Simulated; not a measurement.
LaC2:

```
CELL_PARAMETERS angstrom
-1.96700 1.96700 3.28600
1.96700 -1.96700 3.28600
1.96700 1.96700 -3.28600
ATOMIC_POSITIONS crystal
La 0.00000 0.00000 0.00000
C 0.59700 0.59700 0.00000
C 0.40300 0.40300 0.00000
```

Base run:

- Program: an electronic-structure code
- Functional: r2SCAN
- Potentials or basis: all-electron LAPW, scalar-relativistic
- Cutoff: 595 eV (chosen from the basis error)
- Basis error allowed: 0.002 eV/atom
- k mesh: 10 × 10 × 10
- Occupations: fermi-dirac, width 0.05 eV
- Spin: no spin polarisation

Its results: pressure 1.8 GPa; largest force 0.764 eV/Å.

Task: The run is repeated on the same cell with these changes: functional from r2SCAN to PBEsol. What comes out?

Result: Pressure -1.1 GPa; largest force 1.281 eV/Å.

Caveats: forces of over 1 eV/Å show positions far from the minimum, so gaps and moduli don't describe the material at rest (some runs).

Wall time of the runs with 3 atoms in the input: PBEsol band structure, 41 s; r2SCAN band structure, 46 s. They ran on 4 threads of Arm Neoverse V1. Each time covers all that its run computed. The hosts were shared, and the program was a development build.
